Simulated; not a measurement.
# CuO (P1): band structure with PBE

Aim: the band structure of CuO with PBE.

Everything below comes from runs of the program. Logs are shortened: lines on timing, memory, paths and dates and some standing lists are left out, and cuts for length are marked.

## 1. The structure

The typed cell holds 6 atoms: a = 4.161 Å, b = 4.161 Å, c = 3.888 Å, α = 90.00°, β = 90.00°, γ = 90.00°.

The cell comes from a database or a generator and needn't be the stable form of this composition.

## 2. Band structure, PBE

The input, input.yaml:

```yaml
crystal:
  lattice:
    - [4.160937, 0.0, 0.0]
    - [0.0, 4.160937, 0.0]
    - [0.0, 0.0, 3.887643]
  atoms:
    - { symbol: Cu, position: [0.97755288, 0.9881666, 0.96033058] }
    - { symbol: Cu, position: [0.03966959, 0.52611003, 0.51816729] }
    - { symbol: Cu, position: [0.48115974, 0.99341849, 0.50592346] }
    - { symbol: O, position: [0.0110367, 0.50281741, 0.97548] }
    - { symbol: O, position: [0.46135738, 0.9887535, 0.98674171] }
    - { symbol: O, position: [0.02922369, 0.00073396, 0.55335695] }
hamiltonian:
  xc: pbe
  pseudopotentials: { kind: nc }
kpoints:
  mp_grid: { grid: [7, 7, 7] }
  band_path:
    path:
      - [[0.0, 0.0, 0.0], [0.0, 0.5, 0.0], [0.5, 0.5, 0.0], [0.0, 0.0, 0.0], [0.0, 0.0, 0.5], [0.0, 0.5, 0.5], [0.5, 0.5, 0.5], [0.0, 0.0, 0.5]]
      - [[0.0, 0.5, 0.0], [0.0, 0.5, 0.5]]
      - [[0.5, 0.5, 0.0], [0.5, 0.5, 0.5]]
    npoints: 14
scf:
  occupations: { method: fermi_dirac, width: 0.05 }
  n_extra_bands: 15
output:
  forces: true
  stress: true
  eigenvalues: true
  fatbands: false
  write_density: true
  write_potential: true
  elf: true
  volumetric_format: npy
```

Potentials or basis: NC.

On the command line:

```console
> dft run input.yaml --threads 2 --pin off --max-ram 5632MiB --backend cpu --events-out ev --progress --plain --runs-dir out
```

Log:

```text
Warning: RAYON_NUM_THREADS=2 ignored (pool sized by the plan → 2); use --threads N
scf.n_extra_bands = 15 over 38 filled bands (N_el = 75.0): the run solves 53 bands
Engine: dft, aarch64-unknown-linux-gnu
Pseudopotentials: kind: nc
Pseudopotential: Cu, nc, valence charge 19, recommended cutoff 1251.723767 eV (normal), Cu.nc.paw
Pseudopotential: O, nc, valence charge 6, recommended cutoff 1240 eV (normal), O.nc.paw
Functional definition: PBE
  parameter kappa = 0.804
  parameter beta = 0.06672455060314922
  exchange = pbe_x(kappa = kappa, mu = beta*pi^2/3)
  correlation = pbe_c(beta = beta)
Crystal: 6 atoms, lattice volume = 67.308 Å³
Basis set: ecut = 1251.723767 eV, 6751 PW (Γ), exchange–correlation on 100×100×90 points (8 copies of the dense FFT grid, shifted against one another)
Bands: 53, of which v1, the nominal top of the filled ones, is band 38 counted from 1 (37 counted from 0)
Symmetry: 1 space group operations
Space group: P1 (ITA 1), of the structure as read, at distance tolerance 4.1e-5 Å
k-points: 172 of 343 (time reversal used)
Non-local potential: Cu, projectors of the file, l = 0: 2, l = 1: 2, l = 2: 2, l = 3: 1
Non-local potential: O, projectors of the file, l = 0: 2, l = 1: 2, l = 2: 1
Initial density: superposition of atomic densities (chi_scale 0.1, normalization cell, long waves kept (reshape's long-wave potential 0.03 eV rms))
Initial wavefunctions: pseudopotential atomic-orbital guess
Functional: x = pbe(κ = 0.804, μ = 0.2195149727645171), c = pbe(β = 0.06672455060314922)
SCF iter   1: F=—  HF=-16876.604679 eV  |F-HF|=—  |Δ(HF+E_count)|=         —  Δρ=1.21e-1  dr2=4.32e0  ethr=3.10e-3  ⟨swp⟩=6.0  Hψ=36175  notcnv=0  defer=655
preconditioner: auto → LDOS  [metal: Δε(μ)=0.012 eV  Ē_g=15.630 eV  σ=0.050 eV  W_gap=0.06  n_scr=26 (ndim 8)  ℏωp=32.3 eV  f_vac=0.115  D(μ)=3.03/eV (n_scr^D=26)  β→1.0]
SCF iter   2: F=—  HF=-16875.996023 eV  |F-HF|=—  |Δ(HF+E_count)|=   6.09e-1  Δρ=3.31e-2  dr2=2.78e-1  ethr=3.10e-3  ⟨swp⟩=2.1  Hψ=14194  notcnv=0  defer=1529
SCF iter   3: F=—  HF=-16875.997020 eV  |F-HF|=—  |Δ(HF+E_count)|=   9.97e-4  Δρ=1.32e-2  dr2=6.77e-2  ethr=3.70e-4  ⟨swp⟩=2.1  Hψ=12906  notcnv=0  defer=1533
SCF iter   4: F=—  HF=-16875.994010 eV  |F-HF|=—  |Δ(HF+E_count)|=   3.01e-3  Δρ=6.25e-3  dr2=1.24e-2  ethr=9.03e-5  ⟨swp⟩=2.0  Hψ=9274  notcnv=0  defer=1533
SCF iter   5: F=—  HF=-16875.992824 eV  |F-HF|=—  |Δ(HF+E_count)|=   1.19e-3  Δρ=1.70e-3  dr2=1.16e-3  ethr=1.65e-5  ⟨swp⟩=1.3  Hψ=7803  notcnv=0  defer=1533
SCF iter   6: F=—  HF=-16875.992733 eV  |F-HF|=—  |Δ(HF+E_count)|=   9.09e-5  Δρ=2.32e-4  dr2=1.51e-5  ethr=1.55e-6  ⟨swp⟩=2.2  Hψ=11220  notcnv=0  defer=1533
SCF iter   7: F=—  HF=-16875.991843 eV  |F-HF|=—  |Δ(HF+E_count)|=   8.90e-4  Δρ=4.60e-5  dr2=7.48e-7  ethr=2.01e-8  ⟨swp⟩=2.2  Hψ=12335  notcnv=0  defer=1533
SCF iter   8: F=-16875.991843 eV  HF=-16875.991843 eV  |F-HF|=8.19e-8  |Δ(HF+E_count)|=   3.54e-8  Δρ=1.42e-5  dr2=9.56e-8  ethr=1.33e-10  ⟨swp⟩=15.9  Hψ=74472  notcnv=0
SCF 1 converged in 8 iterations: F = -16875.991843 eV  dr2 = 9.56e-8
NSCF: frozen V_eff on 129 k-points
SCF converged after 8 iterations
Free energy (F): -16875.991843 eV
Harris-Foulkes:  -16875.991843 eV  (|F-HF|=8.19e-8)
Internal energy: -16875.959604 eV  (E = F + TS)
E sigma→0 (E₀):  -16875.975724 eV
Entropy (-TS):   -0.032238 eV (-5.373 meV/atom)
Fermi energy:    10.423891 eV
--- Per-component energies (eV) ---
  E_band       = -1403.558241
  E_kinetic    = 8082.022827
  E_local      = -16932.343623  (includes V_loc(G=0)·N_el)
  E_nonlocal   = -2990.512744
  E_hartree    = 6397.601437
  E_xc         = -2286.952630
  E_vxc        = -2357.945954  (∫ρ·V_xc dr)
  E_ewald      = -9145.774871
  E_smearing   = -0.032238  (= −TS)
  E_closure    = -0.000000  (closes the sum)
  Σ components = -16875.991843   (vs F -16875.991843, Δ=0.00e0)
--- Forces (eV/Å), atoms counted from 1 ---
  atom   1  Cu    -1.45245210     0.39304074     9.88737501
  atom   2  Cu    -0.06441447    -1.08612184    -2.69392282
  atom   3  Cu     1.52651242     0.14505735    -1.40115360
  atom   4  O     -0.35702569    -0.46007242     2.48450417
  atom   5  O      1.15198313     0.11500373     1.34033702
  atom   6  O     -0.80459268     0.89310531    -9.61710125
  max |Σ_I F_I| component: 3.85e-5 eV/Å
--- Stress (GPa, compression-positive) ---
        9.711581       0.285074      -4.705902
        0.285074       7.307297      -1.109994
       -4.705902      -1.109994      32.353044
  P = ⅓ Tr σ = 16.4573 GPa (164.573 kbar)
--- Band table (eV; the first three rows and the last of 172) ---
  k-point 0: bands = ["-102.5488", "-101.8115", "-101.8060", "-60.2238", "-59.8309", "-59.8159", "-59.3565", "-59.3198", "-59.2782", "-59.2585", "-58.9994", "-58.9941", "-10.1292", "-7.5610", "-7.0586", "3.6559", "3.7691", "3.7725", "6.3414", "6.5426", "6.6837", "6.9090", "7.2420", "7.4460", "7.5104", "7.7340", "7.8333", "8.0342", "8.1505", "8.2500", "8.3785", "8.4810", "8.6896", "8.7737", "8.9678", "9.0325", "9.1682", "9.3270", "9.4213", "11.5791", "16.3145", "17.7337", "19.0170", "19.1993", "21.2740", "22.2935", "23.5916", "24.5558", "24.6401", "26.3954", "26.5123", "28.1864", "29.2016"]
  k-point 1: bands = ["-102.5488", "-101.8115", "-101.8060", "-60.2238", "-59.8309", "-59.8159", "-59.3565", "-59.3199", "-59.2782", "-59.2585", "-58.9994", "-58.9941", "-10.0778", "-7.5575", "-7.0200", "3.4038", "3.7727", "3.8262", "5.8251", "6.1721", "6.3782", "6.5231", "7.2835", "7.4385", "7.6778", "7.7554", "7.8780", "7.9725", "8.0851", "8.1541", "8.4162", "8.6303", "8.7644", "8.8863", "9.1043", "9.2870", "9.3963", "9.4959", "9.6551", "12.2350", "16.5398", "18.0877", "18.7947", "18.9934", "20.6495", "22.9653", "23.5359", "24.2150", "24.4720", "26.5035", "26.7373", "27.5117", "29.1538"]
  k-point 2: bands = ["-102.5488", "-101.8115", "-101.8060", "-60.2239", "-59.8308", "-59.8159", "-59.3567", "-59.3200", "-59.2783", "-59.2585", "-58.9994", "-58.9941", "-9.9565", "-7.5554", "-6.9305", "3.0092", "3.7886", "3.8533", "4.9301", "5.3960", "5.9402", "6.0399", "7.3254", "7.4229", "7.5404", "7.6204", "7.8996", "7.9417", "8.1623", "8.3532", "8.5181", "8.8281", "8.9062", "9.1102", "9.2701", "9.5272", "9.8458", "9.8679", "10.1425", "13.6286", "16.9248", "18.2456", "18.3386", "19.2956", "19.9253", "23.3097", "23.6754", "24.1901", "24.5768", "25.8239", "26.6806", "27.1272", "27.6976"]
  k-point 171: bands = ["-102.5488", "-101.8114", "-101.8061", "-60.2238", "-59.8309", "-59.8159", "-59.3565", "-59.3199", "-59.2790", "-59.2577", "-59.0013", "-58.9924", "-9.9068", "-7.3908", "-7.1988", "3.0144", "3.5057", "3.7024", "5.0152", "5.7870", "5.9248", "6.2604", "6.5270", "7.4533", "7.5787", "7.7885", "7.9617", "8.1477", "8.2529", "8.3002", "8.4275", "8.6398", "8.9165", "9.2537", "9.3378", "9.5605", "9.9168", "10.1882", "10.4506", "13.9052", "15.0478", "17.6540", "18.6828", "20.8463", "21.6593", "22.2428", "23.2715", "24.0506", "25.1016", "25.7633", "26.2893", "26.9542", "28.6606"]
```

bands.tsv:

```text
# k_distance	band_0	band_1	band_2	band_3	band_4	band_5	band_6	band_7	band_8	band_9	band_10	band_11	band_12	band_13	band_14	band_15	band_16	band_17	band_18	band_19	band_20	band_21	band_22	band_23	band_24	band_25	band_26	band_27	band_28	band_29	band_30	band_31	band_32	band_33	band_34	band_35	band_36	band_37	band_38	band_39	band_40	band_41	band_42	band_43	band_44	band_45	band_46	band_47	band_48	band_49	band_50	band_51	band_52
[... 149 lines left out ...]
7.579893	-112.972729	-112.235225	-112.230066	-70.648018	-70.254855	-70.239926	-69.780403	-69.743898	-69.704490	-69.679813	-69.428170	-69.413433	-20.038298	-17.589995	-17.473038	-8.230207	-7.828494	-7.818042	-6.013760	-5.555749	-5.448660	-5.235494	-4.950718	-2.681018	-2.490087	-2.371663	-2.323145	-2.269078	-2.242276	-1.974432	-1.518233	-1.145814	-1.077730	-0.511191	0.099802	0.912781	0.989749	1.097274	1.271405	1.946505	6.207892	7.322134	7.764292	8.632574	9.373187	11.268372	11.557889	14.735357	16.684847	16.868050	17.070576	18.141835	18.210531
```

Run time: 3.4 min. Hardware: 2 threads of Arm Neoverse V2, shared host; peak memory 2.2 GiB.

Results:

```
Free energy            : -16875.9918 eV
Pressure               : 16.5 GPa
Largest force          : 10.001 eV/Å
Band gap on the k mesh : none (metal or under the smearing width)
```

Forces in eV/Å, atoms in the order of the input:
```
Cu  -1.452  0.393  9.887
Cu  -0.064 -1.086 -2.694
Cu   1.527  0.145 -1.401
O   -0.357 -0.460  2.485
O    1.152  0.115  1.340
O   -0.805  0.893 -9.617
```

Stress tensor (GPa, compression positive):
```
 9.71  0.29 -4.71
 0.29  7.31 -1.11
-4.71 -1.11 32.35
```

Levels at the corners of the path, in eV from the Fermi level:
```csv
point,band 35,band 36,band 37,band 38,band 39,band 40,band 41,band 42
Γ,-1.46,-1.39,-1.26,-1.10,-1.00,1.16,5.89,7.31
X,-1.42,-1.10,-0.92,-0.81,-0.34,3.62,3.70,7.92
M,-0.70,-0.66,-0.48,-0.36,0.78,3.52,5.63,5.85
Γ,-1.46,-1.39,-1.26,-1.10,-1.00,1.16,5.89,7.31
Z,-1.02,-0.76,-0.23,-0.20,0.01,4.84,6.14,7.38
R,-0.55,-0.50,-0.19,0.98,1.14,4.30,6.06,7.57
A,0.10,0.91,0.99,1.10,1.27,1.95,6.21,7.32
Z,-1.02,-0.76,-0.23,-0.20,0.01,4.84,6.14,7.38
X,-1.42,-1.10,-0.92,-0.81,-0.34,3.62,3.70,7.92
R,-0.55,-0.50,-0.19,0.98,1.14,4.30,6.06,7.57
M,-0.70,-0.66,-0.48,-0.36,0.78,3.52,5.63,5.85
A,0.10,0.91,0.99,1.10,1.27,1.95,6.21,7.32
```

Caveat: so large a pressure means that the cell lies far from this level's equilibrium, or that cutoff or potentials fall short; an odd number of electrons without spin polarisation forces a metal; a magnetic or distorted state may lie lower; the run has no spin polarisation; semilocal functionals often make such compounds metallic where correlation or magnetic order opens a gap, which also shifts bond lengths. With open d or f shells a metallic result of PBE can be an artefact of self-interaction; +U or a hybrid may open a gap.
